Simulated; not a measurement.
# Two self-consistent states of NiF2, part 2 of 2

An SCF can end in more than one state. Here NiF2, a database entry, slightly rescaled, is run from each state found earlier: which lies lowest, and what else changes?

DFT, r2SCAN, plane waves, PAW. Earlier steps stand in the parts before.

## Step 4: Run from state B

input.yaml

```yaml
crystal:
  lattice:
    - [4.64628888, 0.0, 0.0]
    - [0.0, 4.64628888, 0.0]
    - [0.0, 0.0, 3.0807415]
  atoms:
    - { symbol: Ni, position: [0.0, 0.0, 0.0], spin: 2.0 }
    - { symbol: Ni, position: [0.5, 0.5, 0.5], spin: 2.0 }
    - { symbol: F, position: [0.302, 0.302, 0.0] }
    - { symbol: F, position: [0.198, 0.802, 0.5] }
    - { symbol: F, position: [0.698, 0.698, 0.0] }
    - { symbol: F, position: [0.802, 0.198, 0.5] }
kpoints:
  mp_grid: { grid: [5, 5, 8], shift: [0, 0, 0] }
magnetization:
  spin_polarized: true
scf:
  occupations: { method: fermi_dirac, width: 0.0484 }
  lower_state_search: "off"
  max_iter: 200
hamiltonian:
  pseudopotentials: { kind: paw }
  xc: r2scan
basis:
  ecutwfc: 500
  fft_grid_basis: typed
output:
  forces: true
  stress: true
  eigenvalues: true
  bader: true
  populations: true
  elf: true
  write_potential: true
  volumetric_format: npy
  dos:
    e_range: [-12, 8]
    de: 0.05
    projected: { site_lists: { F: [F], Ni: [Ni] } }
checkpoint:
  read: saved_state
```

What it wrote:

```text
Warning: RAYON_NUM_THREADS=1 ignored (pool sized by the plan → 1); use --threads N
Engine: dft, x86_64-unknown-linux-gnu
Pseudopotentials: kind: paw
Pseudopotential: Ni, paw, valence charge 18, recommended cutoff 500 eV (meta_gga), Ni.paw
Pseudopotential: F, paw, valence charge 7, recommended cutoff 500 eV (meta_gga), F.paw
Functional definition: r2SCAN
  parameter k0 = 0.174
  parameter k1 = 0.065
  parameter a1 = 4.9479
  exchange = r2scan_x(k0 = k0, k1 = k1, a1 = a1)
  correlation = r2scan_c
Crystal: 6 atoms, lattice volume = 66.507 Å³
Basis set: ecut = 500 eV, 1679 PW (Γ), exchange–correlation on 144×144×96 points (64 copies of the dense FFT grid, shifted against one another)
Bands: 41, of which v1, the nominal top of the filled ones, is band 32 counted from 1 (31 counted from 0)
Symmetry: 16 space group operations
Space group: P42/mnm (ITA 136), of the structure as read, at distance tolerance 4.1e-5 Å
Magnetic group: BNS 136.495 (UNI 1155), of the structure as read, at distance tolerance 4.1e-5 Å
k-points: 30 of 200
Non-local potential: Ni, projectors of the file, l = 0: 3, l = 1: 2, l = 2: 3, l = 3: 1
Non-local potential: F, projectors of the file, l = 0: 2, l = 1: 2, l = 2: 1
PAW form: soft (Blöchl's): semilocal exchange-correlation on the pseudo side does not see the compensation charge
PAW frozen core: Ni, regenerated for the run's functional (the file was generated under x = pbe(κ = 0.804, μ = 0.2195149727645171), c = pbe(β = 0.06672455060314922))
PAW frozen core: F, regenerated for the run's functional (the file was generated under x = pbe(κ = 0.804, μ = 0.2195149727645171), c = pbe(β = 0.06672455060314922))
PAW one-centre angular grid: Ni, 590 points (default); XC on 160 Gauss nodes
PAW one-centre angular grid: F, 302 points (default); XC on 160 Gauss nodes
Initial density: read from a saved state, or passed on in memory by an earlier SCF of this step, an earlier step, the calling program or the single point that the run made first
Starting moments: Σ|m| = 4 μB on 2 of 6 sites; this step starts from the density that it was given
Initial wavefunctions: pseudopotential atomic-orbital guess
Functional: x = r2scan, c = r2scan; τ floored in thin density (d = 2e-4 eV/Å³)
iter 1 solved again at ethr=1.02e-4 eV; its pass at ethr=3.10e-3 eV (dr2=6.50e-2 eV) is discarded
SCF iter   1: F=-14931.390819 eV  HF=-14929.342930 eV  |F-HF|=2.05e0  |Δ(HF+E_count)|=         —  Δρ=4.18e-2 (↑7.61e-3 ↓4.18e-2)  dr2=6.52e-2  dr2_τ=2.77e-2  dr2_m=2.82e-1  M=4.000 μB ∫|m|=4.096 μB  β_m=0.30  ethr=1.02e-4  ⟨swp⟩=2.0  Hψ=13196  notcnv=0
preconditioner: auto → Resta (q_TF=auto, 2.711 Å⁻¹)  ε∞=4.6  [insulator: Δε(μ)=2.485 eV  Ē_g=16.644 eV  σ=0.048 eV  W_gap=1.00  n_scr=22 (ndim 8)  ℏωp=31.5 eV  f_vac=0.155  D(μ)=0.00/eV (n_scr^D=0)  ε∞_Penn≈4.6]
spin=Collinear: Resta preconditioning applied to the charge; magnetization (m = ρ↑ − ρ↓) channel mixes plain (no charge-response kernel on spin).
SCF iter   2: F=-14931.413009 eV  HF=-14931.521809 eV  |F-HF|=1.09e-1  |Δ(HF+E_count)|=    2.18e0  Δρ=2.97e-2 (↑5.74e-3 ↓2.97e-2)  dr2=3.61e-2  dr2_τ=3.85e1  dr2_m=1.41e-1  M=4.000 μB ∫|m|=4.207 μB  β_m=1.00  ethr=1.02e-4  ⟨swp⟩=3.1  Hψ=5706  notcnv=0  κ⁻¹=1.0e0(r=1)
SCF iter   3: F=-14931.465709 eV  HF=-14931.390246 eV  |F-HF|=7.55e-2  |Δ(HF+E_count)|=   1.32e-1  Δρ=7.68e-3 (↑6.75e-3 ↓7.68e-3)  dr2=1.09e-2  dr2_τ=3.94e-3  dr2_m=2.71e-3  M=4.000 μB ∫|m|=4.081 μB  β_m=0.30  ethr=5.64e-5  ⟨swp⟩=3.2  Hψ=5711  notcnv=0  κ⁻¹=4.1e-1(r=2)
SCF iter   4: F=-14931.469274 eV  HF=-14931.469052 eV  |F-HF|=2.23e-4  |Δ(HF+E_count)|=   7.88e-2  Δρ=2.78e-3 (↑1.29e-3 ↓2.78e-3)  dr2=2.77e-3  dr2_τ=1.00e-4  dr2_m=1.50e-3  M=4.000 μB ∫|m|=4.078 μB  β_m=0.30  ethr=1.70e-5  ⟨swp⟩=2.1  Hψ=5180  notcnv=0  defer=24  κ⁻¹=9.2e-3(r=3)
SCF iter   5: F=-14931.471157 eV  HF=-14931.470057 eV  |F-HF|=1.10e-3  |Δ(HF+E_count)|=   1.01e-3  Δρ=1.85e-3 (↑8.95e-4 ↓1.85e-3)  dr2=7.69e-4  dr2_τ=5.08e-5  dr2_m=9.14e-4  M=4.000 μB ∫|m|=4.074 μB  β_m=0.30  ethr=4.32e-6  ⟨swp⟩=2.0  Hψ=3276  notcnv=0  defer=24  κ⁻¹=1.2e-3(r=4)
SCF iter   6: F=-14931.471435 eV  HF=-14931.470837 eV  |F-HF|=5.98e-4  |Δ(HF+E_count)|=   7.80e-4  Δρ=1.46e-3 (↑6.73e-4 ↓1.46e-3)  dr2=5.14e-4  dr2_τ=2.85e-5  dr2_m=5.39e-4  M=4.000 μB ∫|m|=4.072 μB  β_m=0.30  ethr=1.20e-6  ⟨swp⟩=1.0  Hψ=2869  notcnv=0  defer=24  κ⁻¹=2.0e-6(r=5)
SCF iter   7: F=-14931.471504 eV  HF=-14931.471330 eV  |F-HF|=1.74e-4  |Δ(HF+E_count)|=   4.92e-4  Δρ=9.24e-4 (↑7.84e-4 ↓9.24e-4)  dr2=2.82e-4  dr2_τ=1.41e-5  dr2_m=3.23e-4  M=4.000 μB ∫|m|=4.070 μB  β_m=1.20  ethr=8.03e-7  ⟨swp⟩=2.2  Hψ=3556  notcnv=0  defer=24
Mixer restart at iter 7: flushing history
spin-set hold released at iteration 7 (site moments contracting): the magnetisation degrees of freedom join the quasi-Newton model from the next iteration; the mixer history was flushed
SCF iter   8: F=-14931.471810 eV  HF=-14931.471756 eV  |F-HF|=5.42e-5  |Δ(HF+E_count)|=   4.26e-4  Δρ=1.96e-4 (↑1.96e-4 ↓1.54e-4)  dr2=1.66e-5  dr2_τ=3.25e-6  dr2_m=1.07e-5  M=4.000 μB ∫|m|=4.064 μB  β_m=1.20  ethr=4.41e-7  ⟨swp⟩=2.0  Hψ=4516  notcnv=0  defer=24  κ⁻¹=1.0e0(r=1)
SCF iter   9: F=-14931.471812 eV  HF=-14931.471776 eV  |F-HF|=3.65e-5  |Δ(HF+E_count)|=   2.01e-5  Δρ=7.20e-5 (↑6.57e-5 ↓7.20e-5)  dr2=6.00e-6  dr2_τ=2.37e-7  dr2_m=1.30e-7  M=4.000 μB ∫|m|=4.063 μB  β_m=1.20  ethr=2.59e-8  ⟨swp⟩=2.0  Hψ=3840  notcnv=0  defer=24  κ⁻¹=2.9e-2(r=2)
SCF iter  10: F=-14931.471815 eV  HF=-14931.471796 eV  |F-HF|=1.88e-5  |Δ(HF+E_count)|=   1.99e-5  Δρ=4.97e-5 (↑4.83e-5 ↓4.97e-5)  dr2=3.37e-6  dr2_τ=1.10e-7  dr2_m=3.81e-8  M=4.000 μB ∫|m|=4.063 μB  β_m=1.20  ethr=9.38e-9  ⟨swp⟩=2.5  Hψ=3962  notcnv=0  defer=24  κ⁻¹=1.1e-3(r=3)
SCF iter  11: F=-14931.471817 eV  HF=-14931.471816 eV  |F-HF|=1.98e-7  |Δ(HF+E_count)|=   2.07e-5  Δρ=1.16e-5 (↑1.16e-5 ↓1.03e-5)  dr2=3.47e-7  dr2_τ=5.80e-9  dr2_m=9.24e-9  M=4.000 μB ∫|m|=4.062 μB  β_m=1.20  ethr=5.26e-9  ⟨swp⟩=2.0  Hψ=4185  notcnv=0  defer=24  κ⁻¹=2.5e-4(r=4)
SCF iter  12: F=-14931.471817 eV  HF=-14931.471817 eV  |F-HF|=1.24e-7  |Δ(HF+E_count)|=   8.03e-8  Δρ=7.29e-6 (↑6.58e-6 ↓7.29e-6)  dr2=1.28e-7  dr2_τ=1.87e-9  dr2_m=5.63e-10  M=4.000 μB ∫|m|=4.062 μB  β_m=1.20  ethr=5.42e-10  ⟨swp⟩=2.0  Hψ=3959  notcnv=0  defer=24  κ⁻¹=5.5e-5(r=5)
SCF iter  13: F=-14931.471817 eV  HF=-14931.471817 eV  |F-HF|=8.56e-8  |Δ(HF+E_count)|=   7.23e-8  Δρ=3.53e-6 (↑3.38e-6 ↓3.53e-6)  dr2=2.39e-8  dr2_τ=4.53e-10  dr2_m=3.44e-10  M=4.000 μB ∫|m|=4.062 μB  ethr=1.56e-10  ⟨swp⟩=8.8  Hψ=15172  notcnv=0
SCF 1 converged in 13 iterations: F = -14931.471817 eV  dr2 = 2.39e-8
this state was not tested for a lower state beside it, because the mixer in use, unlike msr1, does not test its closes by its own steps (another_mixer; see scf.mixing.algorithm and scf.lower_state_search)
SCF converged after 13 iterations
Magnetization: 4.0000 μB (34.0000 up, 30.0000 down)
Absolute magnetization: 4.0575 μB (∫|ρ↑−ρ↓|, with the PAW one-centre terms)
Spin contamination: 0.0036 ħ² per cell (⟨S²⟩ above its minimum at these occupations)
Per-site moments (μB) at R_I (Å): [(1.731653187510792, 0.8185629845816725), (1.731653187510792, 0.8185629845816726), (0.10343856600944314, 0.8185629845816725), (0.10343856600944318, 0.8185629845816726), (0.10343856600944337, 0.8185629845816726), (0.10343856600944344, 0.8185629845816726)]
Free energy (F): -14931.471817 eV
Harris-Foulkes:  -14931.471817 eV  (|F-HF|=8.56e-8)
Internal energy: -14931.471817 eV  (E = F + TS)
E sigma→0 (E₀):  -14931.471817 eV
Fermi energy:    7.764661 eV
--- Per-component energies (eV) ---
  E_band       = -1126.703367
  E_kinetic    = 1377.136526
  E_local      = -11293.812501  (includes V_loc(G=0)·N_el)
  E_nonlocal   = 1592.448636
  E_hartree    = 4621.672350
  E_xc         = -466.978316
  E_vxc        = -684.852071  (∫ρ·V_xc dr)
  E_paw        = -4110.021013  (= ΣΔE_a)
  E_vpaw       = -1409.814721  (= ΣTr[D̂ρ^β])
  E_aug_tail   = 0.004589  (compensation charges beyond the density's cutoff)
  E_vtau       = 48.830664  (kinetic-family band-sum trace: ∫τ·v_τ [+ j·A + Jᵃ·Aᵃ] dr)
  E_ewald      = -6651.196385
  E_core_change = -0.725703  (= ΣΔE_core)
  E_smearing   = -0.000000  (= −TS)
  E_closure    = -0.000000  (closes the sum)
  Σ components = -14931.471817   (vs F -14931.471817, Δ=0.00e0)
--- Forces (eV/Å), atoms counted from 1 ---
  atom   1  Ni     0.00000000    -0.00000000     0.00000000
  atom   2  Ni     0.00000000     0.00000000     0.00000000
  atom   3  F      0.09228966     0.09228966     0.00000000
  atom   4  F     -0.09228966     0.09228966     0.00000000
  atom   5  F     -0.09228966    -0.09228966     0.00000000
  atom   6  F      0.09228966    -0.09228966     0.00000000
  max |Σ_I F_I| component: 1.39e-17 eV/Å
--- Stress (GPa, compression-positive) ---
       -0.262006       0.000000       0.000000
        0.000000      -0.262006       0.000000
        0.000000       0.000000      -0.804091
  P = ⅓ Tr σ = -0.4427 GPa (-4.427 kbar)
--- Band table (eV; the first three rows and the last of 60) ---
  k-point 0 ↑: bands = ["-101.5525", "-101.5524", "-60.5133", "-60.5128", "-60.4180", "-60.4180", "-60.4096", "-60.4096", "-18.4074", "-17.6392", "-17.6392", "-17.6238", "-1.2157", "-0.3704", "0.5664", "0.5664", "0.6155", "1.3189", "1.3189", "1.4765", "2.6396", "3.1218", "3.1218", "3.5085", "3.7879", "4.2830", "4.4989", "4.4989", "4.6837", "4.7218", "5.5793", "5.7631", "5.7631", "6.3830", "10.4332", "16.2950", "16.2950", "17.2785", "19.5876", "20.3776", "21.3162"]
  k-point 1 ↑: bands = ["-101.5524", "-101.5523", "-60.5146", "-60.5141", "-60.4179", "-60.4179", "-60.4094", "-60.4094", "-18.3549", "-17.6358", "-17.6358", "-17.6276", "-1.0966", "-0.3248", "0.4846", "0.4846", "0.7307", "1.2060", "1.4860", "1.4860", "2.2322", "2.9202", "2.9202", "3.4431", "3.8679", "4.4258", "4.6029", "4.6029", "4.6707", "4.8250", "5.5364", "5.6231", "5.6231", "6.2468", "10.9302", "16.7363", "16.7363", "17.3744", "19.6562", "20.4604", "20.9300"]
  k-point 2 ↑: bands = ["-101.5523", "-101.5522", "-60.5178", "-60.5174", "-60.4176", "-60.4176", "-60.4090", "-60.4090", "-18.2135", "-17.6505", "-17.6277", "-17.6277", "-0.7800", "-0.2212", "0.4389", "0.4389", "0.6742", "1.0616", "1.4369", "1.7019", "1.7019", "2.5100", "2.5100", "3.1994", "4.0301", "4.6595", "4.6909", "4.7742", "4.7742", "5.0185", "5.3687", "5.3687", "5.4128", "5.8555", "12.1895", "17.4717", "17.8454", "17.8454", "19.8815", "19.9485", "20.4096"]
  k-point 29 ↓: bands = ["-98.2156", "-98.2156", "-57.2977", "-57.2977", "-57.2810", "-57.2810", "-57.2475", "-57.2475", "-17.5590", "-17.5451", "-17.4073", "-17.3927", "-0.2561", "-0.1787", "0.5183", "0.5200", "1.5975", "1.6820", "1.8194", "1.8880", "2.8416", "2.8452", "3.0608", "3.1345", "5.7038", "5.8518", "5.8525", "5.8562", "5.9828", "6.1217", "9.3112", "9.5026", "9.7964", "10.0334", "16.5269", "16.8100", "17.6027", "18.2017", "19.1036", "19.3908", "19.9308"]
--- Löwdin populations: 6 sites ---
  site symbol       q [e]    m [muB]
     0     Ni     16.6126     1.7469
     1     Ni     16.6126     1.7469
     2      F      7.6484     0.1252
     3      F      7.6484     0.1252
     4      F      7.6484     0.1252
     5      F      7.6484     0.1252
  spilling = 0.002831 (of n_electrons = 64.000000)
--- Bader charges: 6 sites ---
  site symbol  charge [e]  shift [e]    m [muB]
     0     Ni      1.4883     0.0065     1.7853
     1     Ni      1.4883     0.0065     1.7853
     2      F     -0.7442     0.0032     0.1074
     3      F     -0.7442     0.0032     0.1074
     4      F     -0.7442     0.0032     0.1074
     5      F     -0.7442     0.0032     0.1074
  estimated error of the sums over rays = 2.1e-4 e
```

It took 95 s on 1 thread of an x86-64 CPU, shared host; peak memory 0.62 GiB.

## Step 5: What state B looks like

Counts of states in windows (eV from the Fermi level; tetrahedra), total and projected:

| from | to | total | up | down | F p | Ni d |
| --- | --- | --- | --- | --- | --- | --- |
| -9.0 | -8.0 | 1.44 | 1.24 | 0.20 | 1.12 | 0.18 |
| -8.0 | -7.0 | 5.66 | 3.37 | 2.29 | 4.36 | 1.05 |
| -7.0 | -6.0 | 6.82 | 3.42 | 3.41 | 5.86 | 0.81 |
| -6.0 | -5.0 | 6.49 | 2.65 | 3.84 | 5.75 | 0.68 |
| -5.0 | -4.0 | 3.58 | 1.32 | 2.26 | 3.40 | 0.16 |
| -4.0 | -3.0 | 3.02 | 3.02 | 0.00 | 0.32 | 2.65 |
| -3.0 | -2.0 | 7.18 | 6.17 | 1.01 | 1.31 | 5.82 |
| -2.0 | -1.0 | 5.80 | 0.81 | 4.98 | 0.75 | 5.02 |
| -1.0 | 0.0 | 0.00 | 0.00 | 0.00 | 0.00 | 0.00 |
| 0.0 | 1.0 | 0.00 | 0.00 | 0.00 | 0.00 | 0.00 |
| 1.0 | 2.0 | 2.08 | 0.00 | 2.08 | 0.14 | 1.87 |
| 2.0 | 3.0 | 1.92 | 0.00 | 1.92 | 0.29 | 1.59 |
| 3.0 | 4.0 | 0.11 | 0.07 | 0.04 | 0.01 | 0.00 |
| 4.0 | 5.0 | 0.31 | 0.18 | 0.12 | 0.03 | 0.00 |

On the mesh the valence top lies at -1.26 eV and the conduction bottom at 1.25 eV on this scale.

Gathered by element (positive charge: electrons given up): Löwdin charges also hold the electrons that the projection spills.

| element | atoms | Bader charge (e) | Bader volume (Å³) | Löwdin charge (e) | Bader moment, size (μB) |
| --- | --- | --- | --- | --- | --- |
| Ni | 2 | +1.49 | 8.8 | +1.39 | 1.79 |
| F | 4 | -0.74 | 12.2 | -0.65 | 0.11 |

The Löwdin projection spills 0.3 % of the electrons and depends on the orbitals chosen; where it disagrees with Bader's partition, neither is an observable.

The main site moments: Ni1 up, Ni2 up.

## Step 6: The states side by side

This closing draws on all 2 parts.

| state | free energy (meV/atom) | largest site moment (μB) | size of the net moment (μB/cell) | gap (eV) | pressure (GPa) | largest force (eV/Å) | SCF cycles |
| --- | --- | --- | --- | --- | --- | --- | --- |
| A | 0.0 | 1.70 | 0.00 | 3.04 | -0.9 | 0.10 | 13 |
| B | 10.6 | 1.73 | 4.00 | 2.51 | -0.4 | 0.13 | 13 |

What this shows: State A lies lowest, 10.6 meV per atom under state B. Gaps that take in a band path and gaps read on the mesh alone aren't sampled alike. Every run converged, so convergence alone does not show that a state is the lowest.

Caveats: gaps of Fe, Co and Ni magnets can come out low on these datasets.
